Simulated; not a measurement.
# AlIr: pressure against volume scale

All results are calculated. Periodic Kohn-Sham DFT of a crystal at fixed atoms, scaled to volume_scale times the given cell; pressure positive in compression, energy less spherical unpolarised free atoms, largest_vzz the field gradient of largest size among the nuclei.

The cell before it is scaled or strained (space group Pm-3m, No. 221):
```
AlIr
1.0
      2.9946     0.0000     0.0000
      0.0000     2.9946     0.0000
      0.0000     0.0000     2.9946
Al Ir
1 1
Direct
  0.00000 0.00000 0.00000
  0.50000 0.50000 0.50000
```

Settings of every row: method frozen-core PAW; functional PBE; relativity scalar; k mesh 14x14x14; filling fermi-dirac; smearing width 0.05 eV; wave cutoff 420 eV; paw set soft_2.

Atom start moment: 0 on all atoms.

Limits: no spin-orbit coupling on heavy atoms; the cell comes from a prototype or a list of computed structures and needn't be the stable phase.

```
row  volume scale  V (Å³/atom)  pressure (GPa)
  1          0.96        12.89          16.383
  2          0.98       13.159          10.432
  3             1       13.427               ?
  4          1.02       13.696           0.308
  5          1.04       13.964          -3.981
```

Question: what pressure should row 3 give?

Worked fit of pressure. Take u = (V_r/V)^(2/3) − 1 with V_r = 13.428 Å³ an atom, which is twice the finite (Eulerian) strain; such expansions in the strain, on which the Birch-Murnaghan equation of state is built, carry the rest volume and the bulk modulus. The shown rows have u = 0.02764, 0.01358, -0.01309, -0.02576. Least squares give pressure = 5.0886 + 379.302 × u + 1059.1 × u² GPa; a straight line predicts inner rows, each left out in turn, worse (root mean square 0.44 against 0.0073 GPa). The rows lie off it by 0.001, -0.003, 0.003, -0.002. The pressure vanishes at u = -0.0140, or V = 13.71 Å³ an atom, and there the bulk modulus at fixed shape and fractions is B = −V dP/dV = (2/3)(1 + u) dP/du = 230 GPa. The withheld row has u = 5e-05, so the fit gives 5.0886 + 379.302 × (5e-05) + 1059.1 × (5e-05)² = 5.108 GPa.

The calculation gave 5.095 GPa. The fit lies 0.013 GPa (0.064 % of the column's range) above it; its largest miss of a shown row is 0.003 GPa.

Run times: 5 timed runs behind this (inputs of 2 atoms) needed 2.2 to 13 s of wall time each (median 2.4 s), on one thread of Intel Xeon Platinum 8581C (Emerald Rapids). Launch command: `dft run input.yaml --threads 1 --pin off --max-ram 2048MiB --backend cpu --events-out ev --progress --plain --runs-dir out`. The hosts were shared, so the times are rough. The program was a development build.
